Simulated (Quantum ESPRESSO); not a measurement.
# NbW in Quantum ESPRESSO: notebook, part 2 of 2

Quantum ESPRESSO 7.5. Earlier steps stand in the parts before.

### 3 Work function, PBEsol

pw.in

```
&CONTROL
  calculation = 'scf'
  prefix = 'pwscf'
  outdir = './tmp'
  pseudo_dir = './pseudo'
  tprnfor = .true.
  disk_io = 'low'
  tefield = .true.
  dipfield = .true.
/
&SYSTEM
  ibrav = 0
  celldm(1) = 8
  nat = 6
  ntyp = 2
  ecutwfc = 36
  ecutrho = 216
  nbnd = 53
  input_dft = 'pbesol'
  occupations = 'smearing'
  smearing = 'gaussian'
  degauss = 0.00999582
  edir = 3
  emaxpos = 0.9812
  eopreg = 0.0377
  eamp = 0
/
&ELECTRONS
  conv_thr = 6d-09
  electron_maxstep = 150
  mixing_beta = 0.3
  mixing_mode = 'local-TF'
  tqr = .true.
/
ATOMIC_SPECIES
W    183.8400 W.GGA_PBE-JTH.UPF
Nb    92.9064 Nb.GGA_PBE-JTH.UPF
CELL_PARAMETERS alat
  0.6590994064828   0.0000000000000   0.0000000000000
 -0.2161568369647   0.6226461671442   0.0000000000000
  0.0000000000000   0.0000000000000   6.2588288274655
ATOMIC_POSITIONS crystal
W      0.5000000000    0.5000000000    0.2830590659
Nb     0.0000000000    0.0000000000    0.3698354396
W      0.5000000000    0.5000000000    0.4566118132
Nb     0.0000000000    0.0000000000    0.5433881868
W      0.5000000000    0.5000000000    0.6301645604
Nb     0.0000000000    0.0000000000    0.7169409341
K_POINTS automatic
10 10 1 0 0 0
```

pp_density.in

```
&INPUTPP
  prefix = 'pwscf'
  outdir = './tmp'
  filplot = 'density.dat'
  plot_num = 0
/
&PLOT
  nfile = 1
  filepp(1) = 'density.dat'
  iflag = 3
  output_format = 6
  fileout = 'density.cube'
/
```

pp_potential.in

```
&INPUTPP
  prefix = 'pwscf'
  outdir = './tmp'
  filplot = 'potential.dat'
  plot_num = 11
/
&PLOT
  nfile = 1
  filepp(1) = 'potential.dat'
  iflag = 3
  output_format = 6
  fileout = 'potential.cube'
/
```

Potentials or basis: JTH 2.0 PBE.

Command:

```sh
> OMP_NUM_THREADS=1 mpirun -n 2 pw.x -nk 2 -in pw.in > pw.out
> OMP_NUM_THREADS=1 mpirun -n 1 pp.x -in pp_density.in > pp_density.out
> OMP_NUM_THREADS=1 mpirun -n 1 pp.x -in pp_potential.in > pp_potential.out
```

pw.out:

```text
This program is part of the open-source Quantum ESPRESSO suite
     for quantum simulation of materials; please cite
         "P. Giannozzi et al., J. Phys.:Condens. Matter 21 395502 (2009);
         "P. Giannozzi et al., J. Phys.:Condens. Matter 29 465901 (2017);
         "P. Giannozzi et al., J. Chem. Phys. 152 154105 (2020);
     in publications or presentations arising from this work. More details at

     Presently no symmetry can be used with electric field

     file W.GGA_PBE-JTH.UPF: wavefunction(s)  5S 6S 5P 6P 5D 0D renormalized
     file Nb.GGA_PBE-JTH.UPF: wavefunction(s)  5S 5P 4D 0D renormalized

     IMPORTANT: XC functional enforced from input :
     Exchange-correlation= PBESOL
                           (   1   4  10   8   0   0   0)
     Any further DFT definition will be discarded
     Please, verify this is what you really want

     K-points division:     npool     =       2
     Subspace diagonalization in iterative solution of the eigenvalue problem:
     a serial algorithm will be used

     G-vector sticks info
     --------------------
     sticks:   dense  smooth     PW     G-vecs:    dense   smooth      PW
     Sum         455     303     99                70553    38321    7659

     Using Slab Decomposition

     bravais-lattice index     =            0
     lattice parameter (alat)  =       8.0000  a.u.
     unit-cell volume          =    1315.0894 (a.u.)^3
     number of atoms/cell      =            6
     number of atomic types    =            2
     number of electrons       =        81.00
[... 557 lines left out ...]
        Potential amp.       -0.0253 Ry
        Total length         48.1830 bohr

     End of self-consistent calculation

          k = 0.0000 0.0000 0.0000 (  4707 PWs)   bands (ev):

   -66.0006 -65.8501 -65.6774 -46.7739 -46.4878 -46.3669 -30.2982 -30.0929
   -29.9312 -29.8063 -29.7245 -29.5902 -29.5651 -29.5315 -29.3474 -22.9598
   -22.6270 -22.5094 -22.2736 -22.0419 -22.0326 -21.9226 -21.7977 -21.6695
     0.3321   0.8596   1.5241   3.3367   3.4246   3.4672   5.4437   5.6302
     5.9577   6.7600   6.7989   7.1022   7.1231   7.3069   7.5045   7.5919
     7.6254   7.9313   8.3737   8.5309   9.1455   9.5705  10.0165  10.1266
    10.4452  10.5981  10.6600  10.7176  10.7455
[... 503 lines left out ...]
   -65.9091 -65.7572 -65.5844 -46.4984 -46.2080 -46.0871 -30.4994 -30.4528
   -30.2699 -30.1888 -30.1380 -30.1124 -29.9532 -29.9198 -29.7591 -23.4258
   -23.2062 -23.0792 -22.8499 -22.6982 -22.6245 -22.5052 -22.3564 -22.2475
     3.1688   3.4979   3.5325   3.5646   3.9549   3.9874   4.0084   4.4767
     4.9498   5.7172   6.1935   6.3666   7.5051   7.6874   8.7288   9.0859
     9.3859   9.4708   9.7671  10.2999  10.3024  10.7791  10.9672  12.4936
    12.5388  12.8445  13.4360  13.4955  13.6443

     the Fermi energy is     7.7874 ev

!    total energy              =   -3242.82799653 Ry
     total all-electron energy =     -3242.827997 Ry
     estimated scf accuracy    <          5.0E-09 Ry
     smearing contrib. (-TS)   =      -0.00359561 Ry
     internal energy E=F+TS    =   -3242.82440093 Ry

     The total energy is F=E-TS. E is the sum of the following terms:
     one-electron contribution =   -6207.31962982 Ry
     hartree contribution      =    3147.12698112 Ry
     xc contribution           =    -130.42841027 Ry
     ewald contribution        =    2450.11243916 Ry
     electric field correction =       0.00000719 Ry
     one-center paw contrib.   =   -2502.31578830 Ry

     convergence has been achieved in  24 iterations

     negative rho (up, down):  7.732E-05 0.000E+00

     Forces acting on atoms (cartesian axes, Ry/au):

     atom    1 type  1   force =    -0.00000137    0.00000228    0.02849116
     atom    2 type  2   force =     0.00000106   -0.00000002   -0.01797947
     atom    3 type  1   force =     0.00000014   -0.00000079    0.00295962
     atom    4 type  2   force =     0.00000086    0.00000066   -0.00454688
     atom    5 type  1   force =    -0.00000164   -0.00000293    0.01935757
     atom    6 type  2   force =     0.00000094    0.00000079   -0.02828199

     Total force =     0.048363     Total SCF correction =     0.000428

=------------------------------------------------------------------------------=
   JOB DONE.
=------------------------------------------------------------------------------=
```

pp_density.out:

```text
This program is part of the open-source Quantum ESPRESSO suite
     for quantum simulation of materials; please cite
         "P. Giannozzi et al., J. Phys.:Condens. Matter 21 395502 (2009);
         "P. Giannozzi et al., J. Phys.:Condens. Matter 29 465901 (2017);
         "P. Giannozzi et al., J. Chem. Phys. 152 154105 (2020);
     in publications or presentations arising from this work. More details at

[... 36 lines left out ...]
     Reading data from file  density.dat

     Writing data to be plotted to file density.cube
     Plot Type: 3D                     Output format: Gaussian cube

=------------------------------------------------------------------------------=
   JOB DONE.
=------------------------------------------------------------------------------=
```

pp_potential.out:

```text
This program is part of the open-source Quantum ESPRESSO suite
     for quantum simulation of materials; please cite
         "P. Giannozzi et al., J. Phys.:Condens. Matter 21 395502 (2009);
         "P. Giannozzi et al., J. Phys.:Condens. Matter 29 465901 (2017);
         "P. Giannozzi et al., J. Chem. Phys. 152 154105 (2020);
     in publications or presentations arising from this work. More details at

[... 46 lines left out ...]
     Reading data from file  potential.dat

     Writing data to be plotted to file potential.cube
     Plot Type: 3D                     Output format: Gaussian cube

=------------------------------------------------------------------------------=
   JOB DONE.
=------------------------------------------------------------------------------=
```

Wall time 4.3 min (2 MPI ranks of Arm Neoverse V2, shared host); peak memory 0.5 GiB.

Results:

```yaml
Free_energy: -44120.9226 eV
Largest_force: 0.733 eV/Å
Band_gap_on_the_k_mesh: none (metal or under the smearing width)
Dipole_across_the_slab: 0.07 D
Work_function_of_the_upper_face: 4.62 eV
Work_function_of_the_lower_face: 4.98 eV
```

Forces on the atoms (eV/Å):
```
W    0.000  0.000  0.733
Nb   0.000  0.000 -0.462
W    0.000  0.000  0.076
Nb   0.000  0.000 -0.117
W    0.000  0.000  0.498
Nb   0.000  0.000 -0.727
```

Levels at points of the mesh, in eV from the Fermi level:
```tsv
k point	band 37	band 38	band 39	band 40	band 41	band 42	band 43	band 44	band 45	band 46
(0.00, 0.00, 0.00)	-0.66	-0.48	-0.28	-0.20	-0.16	0.14	0.59	0.74	1.36	1.78
(0.00, -0.50, 0.00)	-0.65	-0.62	0.28	0.56	1.31	1.89	2.38	2.53	2.81	2.86
(-0.50, 0.00, 0.00)	-0.65	-0.62	0.28	0.56	1.31	1.89	2.38	2.53	2.81	2.86
(-0.50, -0.50, 0.00)	-0.28	-0.10	0.94	1.30	1.60	1.68	1.98	2.51	2.52	2.99
```

Caveat: the potentials were made for another functional, which shifts forces and pressure; real space augmentation costs some meV and hundredths of eV per Å. Spin-orbit coupling is left out, which matters for the levels of W.
